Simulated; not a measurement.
# LaGa2: properties at the relaxed cell

The task here is to estimate one member of a computed series from the others.

Computed with an electronic-structure code (DFT PBE, scalar-relativistic, plane waves, PAW, unless a step's input says otherwise).

1 further run of the same task is left out (set aside as unsound or not needed).

### The starting structure

Symmetry: P6/mmm, No. 191, hexagonal system. The conventional cell has a = 4.332 Å, b = 4.332 Å, c = 4.461 Å, α = 90.00°, β = 90.00°, γ = 120.00°. Around La (site symmetry 6/mmm) lie 12 Ga at 3.35 Å. Ga (site symmetry -6m2) is surrounded by 3 Ga at 2.50 Å.

As a file:

```xyz
3
Lattice="4.3322 0.0000 0.0000 -2.1661 3.7518 0.0000 0.0000 0.0000 4.4608" Properties=species:S:1:pos:R:3 pbc="T T T"
La    0.0000    0.0000    0.0000
Ga    0.0000    2.5012    2.2304
Ga    2.1661    1.2506    2.2304
```

It is the result of an earlier relaxation at this level (volume 24.17 Å³/atom; gap on the mesh: none (metal)).

Set-up of the first run:

The input, input.yaml:

```yaml
crystal:
  lattice:
    - [4.3322199543, 0.0, 0.0]
    - [-2.1661099772, 3.7518125352, 0.0]
    - [0.0, 0.0, 4.4607574705]
  atoms:
    - { symbol: La, position: [0.0, 0.0, 0.0] }
    - { symbol: Ga, position: [0.3333333333, 0.6666666667, 0.5] }
    - { symbol: Ga, position: [0.6666666667, 0.3333333333, 0.5] }
basis:
  ecutwfc: 420
kpoints:
  mp_grid: { grid: [12, 12, 10] }
  band_path:
    path:
      - [[0.0, 0.0, 0.0], [0.5, 0.0, 0.0], [0.33333333, 0.33333333, 0.0], [0.0, 0.0, 0.0], [0.0, 0.0, 0.5], [0.5, 0.0, 0.5], [0.33333333, 0.33333333, 0.5], [0.0, 0.0, 0.5]]
      - [[0.5, 0.0, 0.5], [0.5, 0.0, 0.0]]
      - [[0.33333333, 0.33333333, 0.5], [0.33333333, 0.33333333, 0.0]]
    npoints: 14
hamiltonian:
  xc: pbe
scf:
  occupations: { method: gaussian, width: 0.1 }
  n_extra_bands: 7
output:
  forces: true
  stress: true
  eigenvalues: true
  populations: true
  dos: { projected: true, de: 0.02, nscf_kmesh: { grid: [18, 18, 15] } }
  bader: true
```

On the command line:

```sh
dft run input.yaml --threads 1 --pin off --max-ram 2560MiB --backend cpu --events-out ev --progress --plain --runs-dir out
```

Among the steps run: Bands, states and charges; The cell as listed, for comparison; The cell scaled to 0.97 of its volume; Volume × 1.03; Volume × 0.94; The cell scaled to 1.06 of its volume; The cell scaled to 0.91 of its volume; The cell scaled to 1.10 of its volume; The cell scaled to 0.88 of its volume.

One of the session's tables, all rows but one given; the rest of the session is left out.

It belongs to the step «Energy against volume». 

```
volume (Å³/atom)  energy above the lowest point (meV/atom)  pressure (GPa)
          21.268                                      87.6           10.73
          21.993                                      46.7            7.46
          22.718                                         ?               ?
          23.443                                       4.6            2.12
          24.168                                       0.0            0.00
          24.893                                       4.2           -1.81
          25.618                                      16.0           -3.34
          26.585                                      41.5           -5.03
```

Q: Estimate the row for volume (Å³/atom) = 22.718 from the others.

Worked estimate for «energy above the lowest point (meV/atom)». A straight line through the neighbours (21.993, 46.7) and (23.443, 4.6) gives 46.7 + (4.6 − 46.7) × (22.718 − 21.993) / (23.443 − 21.993) = 25.7; a parabola fitted to 4 rows on both sides gives 19.6.

As computed: energy above the lowest point (meV/atom): 19.6; pressure (GPa): 4.59. In «energy above the lowest point (meV/atom)» the line misses by +6.1 and the parabola by 0.0.

Wall-clock times with 3 atoms in the input, where recorded: PBE single point (2 runs), 14 to 45 s each on one thread (processor not recorded); PBE fixed-volume relaxation (7 runs), 30 to 40 s each on one thread (processor not recorded); PBE cell relaxation, 50 s on one thread of Intel Xeon Platinum 8259CL (Skylake/Cascade Lake). This isn't a like-for-like benchmark. Some hosts were shared with other jobs. The program was a development build.
